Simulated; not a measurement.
## Run, Cu2WS4

The input, for the program (plane waves, PAW):

```yaml
crystal:
  lattice:
    - [-2.72383696, 2.72383696, 5.03748837]
    - [2.72383696, -2.72383696, 5.03748837]
    - [2.72383696, 2.72383696, -5.03748837]
  atoms:
    - { symbol: W, position: [0.0, 0.0, 0.0] }
    - { symbol: Cu, position: [0.0, 0.5, 0.5] }
    - { symbol: Cu, position: [0.5, 0.0, 0.5] }
    - { symbol: S, position: [0.357, 0.357, 0.4762] }
    - { symbol: S, position: [0.643, 0.1192, 0.0] }
    - { symbol: S, position: [0.8808, 0.8808, 0.5238] }
    - { symbol: S, position: [0.1192, 0.643, 0.0] }
  symmetry: { tolerance: 0.0003 }
kpoints:
  mp_grid: { grid: [7, 7, 7], shift: [0, 0, 0] }
  band_path:
    path:
      - [0.0, 0.0, 0.0]
      - [0.0, 0.0, 0.5]
      - [0.25, 0.25, 0.25]
      - [0.0, 0.5, 0.0]
      - [0.0, 0.0, 0.0]
      - [0.5, 0.5, -0.5]
      - [0.32309272, 0.67690728, -0.32309272]
      - [-0.32309272, 0.32309272, 0.32309272]
      - [0.0, 0.0, 0.0]
      - [0.0, 0.0, 0.5]
      - [-0.14618544, 0.14618544, 0.5]
    npoints: 6
magnetization:
  spin_polarized: false
scf:
  occupations: { method: fermi_dirac }
  lower_state_search: "off"
  max_iter: 200
hamiltonian:
  pseudopotentials: { kind: paw }
  xc: r2scan
basis:
  ecutwfc: 500
  fft_grid_basis: typed
output:
  forces: true
  stress: true
  eigenvalues: true
  bader: true
  populations: true
  elf: true
  write_potential: true
  volumetric_format: npy
  dos:
    e_range: [-12, 8]
    de: 0.05
    projected: { site_lists: { Cu: [Cu], S: [S], W: [W] } }
checkpoint:
  read: saved_state
```

The run starts from an earlier solution of this cell. 

Output (shortened):

```
Pseudopotentials: kind: paw
Pseudopotential: W, paw, valence charge 14, recommended cutoff 500 eV (meta_gga), W.paw
Pseudopotential: Cu, paw, valence charge 19, recommended cutoff 500 eV (meta_gga), Cu.paw
Pseudopotential: S, paw, valence charge 6, recommended cutoff 500 eV (meta_gga), S.paw
Functional definition: r2SCAN
  exchange = r2scan_x(k0 = k0, k1 = k1, a1 = a1)
  correlation = r2scan_c
Crystal: 7 atoms, lattice volume = 149.498 Å³
Basis set: ecut = 500 eV, 3759 PW (Γ), exchange–correlation on 192×192×192 points (64 copies of the dense FFT grid, shifted against one another)
Bands: 46, of which v1, the nominal top of the filled ones, is band 38 counted from 1 (37 counted from 0)
Symmetry: 8 space group operations
Space group: I-42m (ITA 121), of the structure as read, at distance tolerance 1.6e-3 Å
k-points: 40 of 343 (time reversal used)
Initial density: read from a saved state, or passed on in memory by an earlier SCF of this step, an earlier step, the calling program or the single point that the run made first
Functional: x = r2scan, c = r2scan; τ floored in thin density (d = 2e-4 eV/Å³)
SCF iter   1: F=-27286.6867 eV  Δρ=1.22e-3  dr2=1.68e-3  dr2_τ=6.20e-4
SCF iter   2: F=-27286.6870 eV  Δρ=1.11e-3  dr2=9.20e-4  dr2_τ=7.59e-5
SCF iter   3: F=-27286.6878 eV  Δρ=4.61e-4  dr2=2.28e-4  dr2_τ=5.25e-5
SCF iter   4: F=-27286.6879 eV  Δρ=1.66e-4  dr2=3.14e-5  dr2_τ=6.26e-6
SCF iter   5: F=-27286.6880 eV  Δρ=1.01e-4  dr2=1.06e-5  dr2_τ=3.05e-7
SCF iter   6: F=-27286.6880 eV  Δρ=1.71e-5  dr2=4.16e-7  dr2_τ=1.43e-8
SCF iter   7: F=-27286.6880 eV  Δρ=5.63e-6  dr2=5.21e-8  dr2_τ=3.95e-9
Free energy (F): -27286.6880 eV
Harris-Foulkes:  -27286.6880 eV  (|F-HF|=4.58e-8)
Internal energy: -27286.6878 eV  (E = F + TS)
E sigma→0 (E₀):  -27286.6879 eV
Entropy (-TS):   -0.0002 eV (-0.027 meV/atom)
Fermi energy:    7.5084 eV
--- Per-component energies (eV) ---
  E_band       = -1456.9407
  E_kinetic    = 1478.9651
  E_local      = -15400.9892  (includes V_loc(G=0)·N_el)
  E_nonlocal   = 913.2192
  E_hartree    = 6766.1298
  E_xc         = -782.4711
  E_vxc        = -886.0257  (∫ρ·V_xc dr)
  E_paw        = -14392.1461  (= ΣΔE_a)
  E_vpaw       = -1143.8247  (= ΣTr[D̂ρ^β])
  E_aug_tail   = 0.0002  (compensation charges beyond the density's cutoff)
  E_vtau       = 49.4409  (kinetic-family band-sum trace: ∫τ·v_τ [+ j·A + Jᵃ·Aᵃ] dr)
  E_ewald      = -5867.7663
  E_core_change = -1.6292  (= ΣΔE_core)
  E_smearing   = -0.0002  (= −TS)
--- Forces (eV/Å), atoms counted from 1 ---
  atom   1  W      0.0000     0.0000     0.0000
  atom   2  Cu     0.0000     0.0000     0.0000
  atom   3  Cu     0.0000     0.0000     0.0000
  atom   4  S      0.5220     0.5220     1.1633
  atom   5  S      0.5220    -0.5220    -1.1633
  atom   6  S     -0.5220    -0.5220     1.1633
  atom   7  S     -0.5220     0.5220    -1.1633
--- Stress (GPa, compression-positive) ---
        4.1504       0.0000       0.0000
        0.0000       4.1504       0.0000
        0.0000       0.0000       6.3737
  P = ⅓ Tr σ = 4.8915 GPa (48.915 kbar)
--- Bader charges: 7 sites ---
  site symbol  charge [e]  shift [e]
     0      W      1.6946     0.0021
     1     Cu      0.5471     0.0010
     2     Cu      0.5471     0.0010
     3      S     -0.6972     0.0000
     4      S     -0.6972     0.0000
     5      S     -0.6972     0.0000
     6      S     -0.6972     0.0000
```

Origin: a database entry at a rescaled volume.

Timing: the run behind this (7 atoms in its input) took 4.1 min (wall time) on one thread (processor not recorded). The program was a development build.
